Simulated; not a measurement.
AgI:

```xyz
2
Lattice="0.0000 3.0845 3.0845 3.0845 0.0000 3.0845 3.0845 3.0845 0.0000" Properties=species:S:1:pos:R:3 pbc="T T T"
I     3.0845    3.0845    3.0845
Ag    0.0000    0.0000    0.0000
```

Measurements of this composition are mostly on another form, of space group No. 229.

Base run:

```yaml
Program: an electronic-structure code
Functional: PBE
Potentials_or_basis: all-electron LAPW, scalar-relativistic
Cutoff: 196 eV (chosen from the basis error)
Basis_error_allowed: 0.001 eV/atom
k_mesh: 8 × 8 × 8
Occupations: gaussian, width 0.02 eV
Spin: no spin polarisation
```

Its results: band gap on the k mesh 0.74 eV, indirect (least direct gap 2.26 eV); pressure -0.2 GPa.

**Question.** The run is repeated on the same cell with these changes: functional from PBE to LDA. What comes out?

**Answer.** Band gap on the k mesh 0.52 eV, indirect (least direct gap 1.99 eV); pressure -5.2 GPa.

LDA binds more tightly than PBE, so the same cell stands under less pressure.

Caveats: spin-orbit coupling is left out, which moves the levels of the heavy elements.

A k mesh can miss the band edges.

Wall time of the runs with 2 atoms in the input: LDA single point, 7.6 s; PBE single point, 8.1 s. They ran on one thread of Arm Neoverse V2. Each time covers all that its run computed. The hosts were shared, so the times are rough. The program was a development build.
